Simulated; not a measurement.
Tuning gaps by epitaxial strain

Plane-wave DFT, PBE+D3(BJ), scalar-relativistic PAW potentials, cutoff 420 eV, no spin-orbit coupling; no spin polarisation. Equal strain along a and b of the conventional cell, c and the atoms relaxed; gaps sought over the whole zone. A star marks a structure that wasn't matched here to a measured phase, so it may never have been made and needn't be stable; unstarred phases aren't always the most stable ones. Some unstarred entries come from a computed database and may never have been made.

| crystal | strain: gap (eV) |
| --- | --- |
| HfS₂ (P-3m1) | -4.5 %: 0.277; -3.0 %: 0.549; -1.5 %: 0.757; +0.0 %: 0.853; +1.5 %: 0.932; +3.0 %: 1.009; +4.5 %: 1.072 |
| MoSe₂ (P6_3/mmc) | -4.5 %: 0.721; -3.0 %: 0.824; -1.5 %: 0.781; +0.0 %: 0.739; +1.5 %: 0.705; +3.0 %: 0.655; +4.5 %: 0.439 |
| MoS₂ (P-3m1)* | -3.0 %: 0.857; -2.0 %: 0.822; -1.0 %: 0.793; +0.0 %: 0.772; +1.0 %: 0.749; +2.0 %: 0.667; +3.0 %: 0.495 |
| WTe₂ (P6_3/mmc)* | -4.5 %: 0.411; -3.0 %: 0.542; -1.5 %: 0.611; +0.0 %: 0.688; +1.5 %: 0.675; +3.0 %: 0.581; +4.5 %: 0.373 |

Q: What are the slopes on either side of zero strain, and why can they differ?

A: HfS₂ (P-3m1) +64 and +53; MoSe₂ (P6_3/mmc) -28 and -23; MoS₂ (P-3m1)* -21 and -23; WTe₂ (P6_3/mmc)* +51 and -9 meV per % (over the first step on the compressive side, then on the tensile side; a positive slope means the gap grows as the plane is stretched). The slope drops from the first side to the second in WTe₂ (P6_3/mmc)*. The gap is the smallest distance between any valence top and conduction valley, so its slope drops where another pair takes over. In WTe₂ (P6_3/mmc)* the strain keeps the symmetry, so nothing splits at zero; most likely two bands or valleys cross within a step of it. Relaxations kept the strained cell's symmetry, so distortions at large strain weren't sought, and coherent films seldom hold more than 2 to 3 %. The slope of one pair of band edges is as a rule more reliable than the Kohn–Sham gap, while the strain at which pairs cross shifts with the functional.

Spin-orbit coupling, left out, matters for the members with heavy elements.

Cost: about 17 core-minutes for the runs cited, on Arm Neoverse V2, Intel Xeon 6975P-C (Granite Rapids), Intel Xeon Platinum 8375C (Ice Lake) (shared hosts).